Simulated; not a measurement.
# Stress against strain in InSb

```
CELL_PARAMETERS angstrom
5.35700 0.00000 0.00000
0.00000 5.71200 0.00000
0.00000 0.00000 3.06300
ATOMIC_POSITIONS crystal
In 0.00000 0.00000 0.00000
In 0.50000 0.50000 0.00000
Sb 0.50000 0.00000 0.83500
Sb 0.00000 0.50000 0.16500
```

Atom numbers follow the list: In1, In2, Sb3, Sb4.

The cell comes from COD entry 1525500, which wasn't checked; take it as a given geometry.

Spin–orbit coupling is left out, though it moves levels of the heavy atoms by tenths of an eV or more.

Computed with an electronic-structure code, DFT, PBE, all-electron LAPW, scalar-relativistic.

Settings: a Γ-centred 6×6×11 k mesh, Fermi–Dirac smearing of 0.08 eV, basis error target 1 meV/atom, no spin polarisation.

The strain is applied along the Cartesian axes of the cell as listed (the other components stay zero). Fractional coordinates are held (clamped ions).

σ is the change of stress from the unstrained cell, whose pressure is 17.87 GPa (positive in compression); in σ tension is positive, so slopes are stress–strain coefficients at that pressure. In a metal the k mesh adds noise.

Only quantities that a quadratic follows smoothly over the whole series are listed; rougher ones are left out.

```tsv
εxx = εyy	σzz (GPa)	σxx (GPa)
-0.0300	-4.55	-14.22
-0.0200	-2.85	-9.09
-0.0100	-1.28	-4.38
0.0000	0.00	0.00
0.0100	1.02	4.07
0.0300	2.57	11.16
```

**Question.** Fit the series and read off the stiffness at zero strain.

**Answer.** Least-squares fits y = p0 + p1 x + p2 x² to the rows give σzz (GPa): p1 = 119, p2 = -1100; σxx (GPa): p1 = 423, p2 = -1700. So C13 + C23 = 119 GPa and C11 + C12 = 423 GPa, for these axes.

**Question.** One run, at εxx = εyy = 0.0200, is withheld. Predict its row.

**Answer.** The fits give 1.92, 7.78; the run gave 1.89, 7.77.

Timing: 7 timed runs behind this (inputs of 4 atoms) took 84 s to 2.8 min of wall time each (median 2.6 min), on one thread of Arm Neoverse V1 or Intel Xeon Platinum 8488C (Sapphire Rapids), where recorded. Launch command of the longest: `dft run input.yaml --threads 1 --pin off --max-ram 4096MiB --backend cpu --events-out ev --progress --plain --runs-dir out`. Some hosts were shared, and the program was a development build.
